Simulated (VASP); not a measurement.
# CoO2 (P-3m1) in VASP: reference runs

Aim: a first look at CoO2 with PBE, on the cell as given and on a disturbed one.

Everything below comes from runs of VASP 6.6.1. Logs are shortened: lines on timing, memory, paths and dates and some standing lists are left out, and cuts for length are marked.

## Step 1: The crystal as given

Symmetry: P-3m1, No. 164, trigonal system. Conventional cell: a = 2.821 Å, b = 2.821 Å, c = 4.240 Å, α = 90.00°, β = 90.00°, γ = 120.00°. Around Co (site symmetry -3m) lie 6 O at 1.84 Å. O (site symmetry 3m) has 3 Co at 1.84 Å as nearest neighbours.

## Step 2: Single point, PBE, collinear spin, ferromagnetic start

INCAR

```
SYSTEM = CoO2
  PREC = Accurate
  ENCUT = 520
  EDIFF = 1E-7
  ISMEAR = -1
  SIGMA = 0.05
  LREAL = .FALSE.
  LASPH = .TRUE.
  NELM = 150
  ALGO = Normal
  ISIF = 2
  LWAVE = .FALSE.
  LCHARG = .FALSE.
  ISPIN = 2
  MAGMOM = 2 0 0
  LORBIT = 11
  LMAXMIX = 4
  GGA = PE
  NBANDS = 22
```

KPOINTS

```
Automatic mesh
0
G
  11 11 6
  0 0 0
```

POSCAR

```
CoO2
1.0
    2.8208000000      0.0000000000      0.0000000000
   -1.4104000000      2.4428844590      0.0000000000
    0.0000000000      0.0000000000      4.2403000000
Co O
1 2
Direct
    0.0000000000      0.0000000000      0.0000000000
    0.6666666667      0.3333333333      0.8000000000
    0.3333333333      0.6666666667      0.2000000000
```

Potentials or basis: VASP PAW PBE potentials, release 64 (Co, O).

The run is started by

```console
$ cat potpaw_PBE.64/Co/POTCAR potpaw_PBE.64/O/POTCAR > POTCAR
$ mpirun -np 1 vasp_std > vasp.out
```

OUTCAR:

```text
SYSTEM = CoO2
   PREC = Accurate
   ENCUT = 520
   EDIFF = 1E-7
   ISMEAR = -1
   LREAL = .FALSE.
   LASPH = .TRUE.
   NELM = 150
   ISIF = 2
   ISPIN = 2
   LORBIT = 11
   GGA = PE

 ion  position               nearest neighbor table
   1  0.000  0.000  0.000-   2 1.84   3 1.84   2 1.84   3 1.84   2 1.84   3 1.84
   2  0.667  0.333  0.800-   1 1.84   1 1.84   1 1.84
   3  0.333  0.667  0.200-   1 1.84   1 1.84   1 1.84

  LATTYP: Found a hexagonal cell.
 ALAT       =     2.8208000000
 C/A-ratio  =     1.5032260352

  Lattice vectors:

 A1 = (   2.8208000000,   0.0000000000,   0.0000000000)
 A2 = (  -1.4104000000,   2.4428844590,   0.0000000000)
 A3 = (   0.0000000000,   0.0000000000,   4.2403000000)

Analysis of symmetry for initial positions (statically):
=====================================================================
 Subroutine PRICEL returns:
 Original cell was already a primitive cell.

 Routine SETGRP: Setting up the symmetry group for a
 hexagonal supercell.

 Subroutine GETGRP returns: Found 12 space group operations
 (whereof 12 operations were pure point group operations)
 out of a pool of 24 trial point group operations.

The static configuration has the point symmetry D_3d.

Analysis of symmetry for dynamics (positions and initial velocities):
=====================================================================
 Subroutine PRICEL returns:
 Original cell was already a primitive cell.

 Routine SETGRP: Setting up the symmetry group for a
 hexagonal supercell.

 Subroutine GETGRP returns: Found 12 space group operations
 (whereof 12 operations were pure point group operations)
 out of a pool of 24 trial point group operations.

The dynamic configuration has the point symmetry D_3d.

Analysis of structural, dynamic, and magnetic symmetry:
=====================================================================
 Subroutine PRICEL returns:
 Original cell was already a primitive cell.

 Routine SETGRP: Setting up the symmetry group for a
 hexagonal supercell.

 Subroutine GETGRP returns: Found 12 space group operations
 (whereof 12 operations were pure point group operations)
 out of a pool of 24 trial point group operations.

The overall configuration has the point symmetry D_3d.

 Subroutine INISYM returns: Found 12 space group operations
 (whereof 12 operations are pure point group operations),
 and found     1 'primitive' translations

----------------------------------------------------------------------------------------

                                     Primitive cell

  volume of cell :      29.2194

  direct lattice vectors                    reciprocal lattice vectors
     2.820800000  0.000000000  0.000000000     0.354509359  0.204676074  0.000000000
    -1.410400000  2.442884459  0.000000000     0.000000000  0.409352148  0.000000000
     0.000000000  0.000000000  4.240300000     0.000000000  0.000000000  0.235832370

  length of vectors
     2.820800000  2.820800000  4.240300000     0.409352148  0.409352148  0.235832370

  position of ions in fractional coordinates (direct lattice)
     0.000000000  0.000000000  0.000000000
     0.666666667  0.333333333  0.800000000
     0.333333333  0.666666667  0.200000000

  ion indices of the primitive-cell ions
   primitive index   ion index
                 1           1
                 2           2
                 3           3

----------------------------------------------------------------------------------------

 KPOINTS: Automatic mesh

Automatic generation of k-mesh.
 Grid dimensions read from file:
 generate k-points for:   11   11    6

 Generating k-lattice:

  Cartesian coordinates                     Fractional coordinates (reciprocal lattice)
     0.032228124  0.018606916  0.000000000     0.090909091 -0.000000000  0.000000000
     0.000000000  0.037213832  0.000000000     0.000000000  0.090909091  0.000000000
     0.000000000  0.000000000  0.039305395     0.000000000  0.000000000  0.166666667

  Length of vectors
     0.037213832  0.037213832  0.039305395

  Shift w.r.t. Gamma in fractional coordinates (k-lattice)
     0.000000000  0.000000000  0.000000000

 Subroutine IBZKPT returns following result:
 ===========================================

 Found     84 irreducible k-points:

 Following reciprocal coordinates:
            Coordinates               Weight
  0.000000  0.000000  0.000000      1.000000
  0.090909 -0.000000  0.000000      6.000000
  0.181818  0.000000  0.000000      6.000000
  0.272727 -0.000000  0.000000      6.000000
  0.363636  0.000000  0.000000      6.000000
  0.454545  0.000000  0.000000      6.000000
[... 16 lines left out ...]
  0.000000  0.272727  0.166667      6.000000
  0.363636  0.000000  0.166667      6.000000
 [... further k-points ...]
   k-points           NKPTS =     84   k-points in BZ     NKDIM =     84   number of bands    NBANDS=     22
   number of dos      NEDOS =    301   number of ions     NIONS =      3
   total plane-waves  NPLWV =  18432
   dimension x,y,z NGX =    24 NGY =   24 NGZ =   32
   dimension x,y,z NGXF=    48 NGYF=   48 NGZF=   64
   ions per type =               1   2
   NGX,Y,Z   is equivalent  to a cutoff of  14.14, 14.14, 12.55 a.u.
   NGXF,Y,Z  is equivalent  to a cutoff of  28.29, 28.29, 25.09 a.u.
 SYSTEM =  CoO2
   PREC   = accura    normal or accurate (medium, high low for compatibility)
   ISTART =      0    job   : 0-new  1-cont  2-samecut
   ICHARG =      2    charge: 1-file 2-atom 10-const
   ISPIN  =      2    spin polarized calculation?
   LNONCOLLINEAR =      F non collinear calculations
   LSORBIT =      F    spin-orbit coupling
   LASPH  =      T    aspherical Exc in radial PAW
   ENCUT  =  520.0 eV  38.22 Ry    6.18 a.u.   5.24  5.24  7.88*2*pi/ulx,y,z
   NELM   =    150;   NELMIN=  2; NELMDL= -5     # of ELM steps
   EDIFF  = 0.1E-06   stopping-criterion for ELM
   LREAL  =      F    real-space projection
   EDIFFG = 0.1E-05   stopping-criterion for IOM
   NSW    =      0    number of steps for IOM
   IBRION =     -1    ionic relax: 0-MD 1-quasi-New 2-CG
   NFREE  =      0    steps in history (QN), initial steepest desc. (CG)
   ISIF   =      2    stress and relaxation
   ISYM   =      2    0-nonsym 1-usesym 2-fastsym
   POTIM  = 0.5000    time-step for ionic-motion
   TEBEG  =    0.0;   TEEND  =   0.0 temperature during run
   PSTRESS=    0.0 pullay stress
   NELECT =      21.0000    total number of electrons
   NUPDOWN=      -1.0000    fix difference up-down
   EMIN   =  10.00;   EMAX   =-10.00  energy-range for DOS
   EFERMI =   0.00;   METHOD = LEGACY
   ISMEAR =    -1;   SIGMA  =   0.05  broadening in eV -4-tet -1-fermi 0-gaus
   EFERMI_NEDOS =   21; number of points for ismear=-14 and -15
   IALGO  =     38    algorithm
   IMIX   =      4    mixing-type and parameters
     AMIX     =   0.40;   BMIX     =  1.00
     AMIX_MAG =   1.60;   BMIX_MAG =  1.00
  volume/ion in A,a.u.               =       9.74        65.73
  Fermi-wavevector in a.u.,A,eV,Ry     =   1.466416  2.771125 29.257659  2.150377
  Thomas-Fermi vector in A             =   2.582156
   LORBIT       =     11    0 simple, 1 ext, 2 COOP (PROOUT), +10 PAW based schemes
   GGA     = PE    functional components
   LHFCALC =     F    Hartree Fock is set to
   AEXX    =    0.0000 exact exchange contribution
   IVDW    =     0    specifies the selected vdW correction
   LEPSILON=     F    determine dielectric tensor
   LRPA    =     F    only Hartree local field effects (RPA)
 spin polarized calculation
  energy-cutoff  :      520.00
  volume of cell :       29.22
 maximum number of plane-waves:       800
 NGX is ok and might be reduce to    24
   NGX = 11   NGY = 11   NGZ = 15

 number of electron      20.9999995 magnetization       0.6612288

 Free energy of the ion-electron system (eV)
  ---------------------------------------------------
  ext. energy  EPLUGINS =         0.00000000
  ---------------------------------------------------
  free energy    TOTEN  =       -19.41767579 eV

  energy without entropy =      -19.39766123  energy(sigma->0) =      -19.40766851

 E-fermi :   4.0412     XC(G=0): -11.2510

 val. band max:        4.0372309299   @ k =   0.4545   0.0909   0.0000
 cond. band min:       4.0412543427   @ k =   0.0909   0.0909   0.0000
 fundamental gap:      0.0040234129
 Fermi energy:         4.0411825408

 spin component 1

 k-point     1 :       0.0000    0.0000    0.0000
  band No.  band energies     occupation
      1     -16.3280      1.00000
      2     -13.2052      1.00000
      3      -2.2044      1.00000
      4      -2.1916      1.00000
      5      -2.1916      1.00000
      6       2.1054      1.00000
[... 14 lines left out ...]
     21      28.9461      0.00000
     22      29.1819      0.00000
[... 552 lines left out ...]
  band No.  band energies     occupation
      1     -14.8552      1.00000
      2     -13.7908      1.00000
      3      -2.5748      1.00000
      4      -1.2247      1.00000
      5      -1.1660      1.00000
      6      -0.0011      1.00000
[... 14 lines left out ...]
     21      27.8530      0.00000
     22      30.3462      0.00000

 [... further k-points ...]

 spin component 2

 k-point     1 :       0.0000    0.0000    0.0000
  band No.  band energies     occupation
      1     -16.2005      1.00000
      2     -13.0581      1.00000
      3      -2.0081      1.00000
      4      -2.0081      1.00000
      5      -1.9536      1.00000
      6       2.6767      1.00000
[... 14 lines left out ...]
     21      29.0750      0.00000
     22      29.2757      0.00000
[... 552 lines left out ...]
  band No.  band energies     occupation
      1     -14.7188      1.00000
      2     -13.6434      1.00000
      3      -2.3896      1.00000
      4      -1.0369      1.00000
      5      -1.0027      1.00000
      6       0.2558      1.00000
[... 14 lines left out ...]
     21      27.9136      0.00000
     22      30.4326      0.00000

 [... further k-points ...]
[... 5 lines left out ...]
  --------------------------------------------------------------------------------------
  -------------------------------------------------------------------------------------
  Total        2.2869771      2.2869771      2.8108372     -0.0000000      0.0000000      0.0000000
  in kB      125.4008813    125.4008813    154.1254891     -0.0000000      0.0000000      0.0000000
  external PRESSURE =     134.9757506 kB  Pullay stress =       0.0000000 kB

 VOLUME and BASIS-vectors are now :
 -----------------------------------------------------------------------------
  energy-cutoff  :      520.00
  volume of cell :       29.22
      direct lattice vectors                 reciprocal lattice vectors
     2.820800000  0.000000000  0.000000000     0.354509359  0.204676074  0.000000000
    -1.410400000  2.442884459  0.000000000     0.000000000  0.409352148  0.000000000
     0.000000000  0.000000000  4.240300000     0.000000000  0.000000000  0.235832370

 POSITION                                       TOTAL-FORCE (eV/Angst)
 -----------------------------------------------------------------------------------
      0.00000      0.00000      0.00000         0.000000      0.000000      0.000000
      1.41040      0.81429      3.39224        -0.000000     -0.000000     -1.407847
     -0.00000      1.62859      0.84806         0.000000      0.000000      1.407847
 -----------------------------------------------------------------------------------
    total drift:                                0.000000     -0.000000     -0.000000

  FREE ENERGIE OF THE ION-ELECTRON SYSTEM (eV)
  ---------------------------------------------------
  free  energy   TOTEN  =       -19.4176757902 eV

  energy  without entropy=      -19.3976612284  energy(sigma->0) =      -19.40766851

 total charge

# of ion       s       p       d       tot
------------------------------------------
    1        0.499   0.827   7.284   8.610
    2        1.587   3.390   0.000   4.977
    3        1.587   3.390   0.000   4.977
--------------------------------------------------
tot          3.673   7.607   7.284  18.565

 magnetization (x)

# of ion       s       p       d       tot
------------------------------------------
    1        0.004   0.016   0.459   0.479
    2        0.002   0.078   0.000   0.080
    3        0.002   0.078   0.000   0.080
--------------------------------------------------
tot          0.009   0.171   0.459   0.639
```

Wall time 63 s (1 thread of Intel Xeon Platinum 8488C (Sapphire Rapids), shared host); peak memory 0.21 GiB.

Results:

- Free energy: -19.4177 eV
- Pressure: 13.5 GPa
- Largest force: 1.408 eV/Å
- Band gap on the k mesh: none (metal or under the smearing width)
- Net moment: 0.66 μB per cell
- Site moments: Co +0.48; O +0.08 μB
- Valence electrons inside the program's atomic spheres: Co 8.61; O 4.98

Forces on the atoms (eV/Å):
```
Co   0.000  0.000  0.000
O    0.000  0.000 -1.408
O    0.000  0.000  1.408
```

Levels at points of the mesh, in eV from the Fermi level:
Spin up:
```csv
k point,band 9,band 10,band 11,band 12,band 13,band 14
"(0.00, 0.00, 0.00)",-1.47,-1.02,0.09,2.90,2.90,7.98
"(0.00, 0.00, 0.50)",-1.53,-1.53,0.35,2.97,2.97,9.88
```
Spin down:
```
           k point  band 8  band 9  band 10  band 11  band 12  band 13
(0.00, 0.00, 0.00)   -1.32   -1.32    -0.78     0.55     3.15     3.15
(0.00, 0.00, 0.50)   -1.43   -1.33    -1.33     0.80     3.22     3.22
```

Caveat: a cell with one magnetic atom can't hold antiferromagnetic order, which such compounds often take; semilocal functionals often make such compounds metallic where correlation or magnetic order opens a gap, which also shifts bond lengths; forces of over 1 eV/Å show positions far from the minimum, so gaps and moduli don't describe the material at rest. With open d or f shells a metallic result of PBE can be an artefact of self-interaction; +U or a hybrid may open a gap.

## Step 3: Single point, PBE, collinear spin, ferromagnetic start (atoms moved at random, drawn with an rms of 0.05 Å)

INCAR

```
SYSTEM = CoO2
ALGO = Normal
EDIFF = 1E-7
ENCUT = 520
GGA = PE
ISIF = 2
ISMEAR = -1
ISPIN = 2
LASPH = .TRUE.
LCHARG = .TRUE.
LELF = .TRUE.
LMAXMIX = 4
LORBIT = 11
LREAL = .FALSE.
LVHAR = .TRUE.
LWAVE = .FALSE.
MAGMOM = 2 0 0
NBANDS = 22
NELM = 120
PREC = Accurate
SIGMA = 0.05
```

KPOINTS

```
k-points
0
G
  11 11 6
  0 0 0
```

POSCAR

```
CoO2
1.0
    2.8208000000      0.0000000000      0.0000000000
   -1.4104000000      2.4428844590      0.0000000000
    0.0000000000      0.0000000000      4.2403000000
Co O
1 2
Direct
    0.0025440000      0.0126950000      0.0099150000
    0.6664340000      0.3252760000      0.7930120000
    0.3731440000      0.6732140000      0.2062710000
```

Potentials or basis: VASP PAW PBE potentials, release 64 (Co, O).

The run is started by

```console
$ cat potpaw_PBE.64/Co/POTCAR potpaw_PBE.64/O/POTCAR > POTCAR
$ mpirun -np 1 vasp_std > vasp.out
```

OUTCAR:

```text
SYSTEM = CoO2
   EDIFF = 1E-7
   ENCUT = 520
   GGA = PE
   ISIF = 2
   ISMEAR = -1
   ISPIN = 2
   LASPH = .TRUE.
   LORBIT = 11
   LREAL = .FALSE.
   NELM = 120
   PREC = Accurate

 ion  position               nearest neighbor table
   1  0.003  0.013  0.010-   3 1.75   3 1.82   2 1.83   2 1.87   2 1.91   3 1.92
   2  0.666  0.325  0.793-   1 1.83   1 1.87   1 1.91
   3  0.373  0.673  0.206-   1 1.75   1 1.82   1 1.92

  LATTYP: Found a hexagonal cell.
 ALAT       =     2.8208000000
 C/A-ratio  =     1.5032260352

  Lattice vectors:

[... 1422 lines left out ...]
  energy-cutoff  :      520.00
  volume of cell :       29.22
      direct lattice vectors                 reciprocal lattice vectors
     2.820800000  0.000000000  0.000000000     0.354509359  0.204676074  0.000000000
    -1.410400000  2.442884459  0.000000000     0.000000000  0.409352148  0.000000000
     0.000000000  0.000000000  4.240300000     0.000000000  0.000000000  0.235832370

 POSITION                                       TOTAL-FORCE (eV/Angst)
 -----------------------------------------------------------------------------------
     -0.01073      0.03101      0.04204         1.715110     -0.487507     -0.910953
      1.42111      0.79461      3.36261        -0.093171      0.546330     -0.599490
      0.10306      1.64458      0.87465        -1.621939     -0.058823      1.510443
 -----------------------------------------------------------------------------------
    total drift:                                0.000009      0.000055     -0.000355

  FREE ENERGIE OF THE ION-ELECTRON SYSTEM (eV)
  ---------------------------------------------------
  free  energy   TOTEN  =       -19.3568455416 eV

  energy  without entropy=      -19.3361984934  energy(sigma->0) =      -19.34652202

 total charge

# of ion       s       p       d       tot
------------------------------------------
    1        0.493   0.807   7.277   8.577
    2        1.589   3.362   0.000   4.951
    3        1.588   3.393   0.000   4.981
--------------------------------------------------
tot          3.670   7.561   7.277  18.509

 magnetization (x)

# of ion       s       p       d       tot
------------------------------------------
    1        0.005   0.017   0.527   0.549
    2        0.002   0.055   0.000   0.057
    3        0.002   0.111   0.000   0.114
--------------------------------------------------
tot          0.010   0.183   0.527   0.720
```

Wall time 4.6 min (1 thread of Intel Xeon Platinum 8488C (Sapphire Rapids), shared host); peak memory 0.43 GiB.

Results:

* Free energy: -19.3568 eV
* Pressure: 11.2 GPa
* Largest force: 2.217 eV/Å
* Band gap on the k mesh: none (metal or under the smearing width)
* Net moment: 0.75 μB per cell
* Site moments: Co +0.55; O +0.06, +0.11 μB
* Valence electrons inside the program's atomic spheres: Co 8.58; O 4.95, 4.98

Forces on the atoms (eV/Å):
```
Co   1.715 -0.488 -0.911
O   -0.093  0.546 -0.599
O   -1.622 -0.059  1.510
```

Stress tensor (GPa, compression positive):
```
11.15  3.29 -6.82
 3.29  9.49 -2.99
-6.82 -2.99 12.82
```

Caveat: a cell with one magnetic atom can't hold antiferromagnetic order, which such compounds often take; semilocal functionals often make such compounds metallic where correlation or magnetic order opens a gap, which also shifts bond lengths.
